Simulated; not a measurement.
CuO (Tenorite):

```
Cu O
1.0
     2.34185   -1.71130    0.00000
     2.34185    1.71130    0.00000
    -0.85003    0.00000    5.05787
Cu O
2 2
Direct
  0.50000 0.00000 0.50000
  0.00000 0.50000 0.00000
  0.41840 0.58160 0.75000
  0.58160 0.41840 0.25000
```

Base run:

```yaml
Program: an electronic-structure code
Functional: RPBE
Potentials_or_basis: built-in PAW
Cutoff: "420 eV (not typed: the program's choice for these potentials)"
k_mesh: 10 × 10 × 5
Occupations: gaussian, width 0.1 eV
Spin: no spin polarisation
```

Its results: band gap on the k mesh none (metal or under the smearing width); pressure 11.3 GPa; largest force 0.191 eV/Å.

The run is repeated on the same cell with these changes: occupations from gaussian, width 0.1 eV to gaussian, width 0.05 eV; dispersion from none to D3(BJ). What comes out?

Band gap on the k mesh none (metal or under the smearing width); pressure -11.9 GPa; largest force 0.135 eV/Å.

Caveats: the run has no spin polarisation; semilocal functionals often make such compounds metallic where correlation or magnetic order opens a gap, which also shifts bond lengths; the PAW data sets come from PBE, with cores solved anew for the run's functional, which leaves a small shift of forces and pressure; pairwise dispersion overbinds metals, which lowers pressure and volume (some runs).

Wall time of the runs with 4 atoms in the input: RPBE single point, 8.8 s; RPBE+D3(BJ) single point, 10 s. They ran on 2 threads of Intel Xeon at 2.5 GHz (Skylake/Cascade Lake). Launch command: `dft run input.yaml --threads 2 --pin off --max-ram 5632MiB --backend cpu --events-out ev --progress --plain --runs-dir out`. This isn't a like-for-like benchmark. The hosts were shared, and the program was a development build.
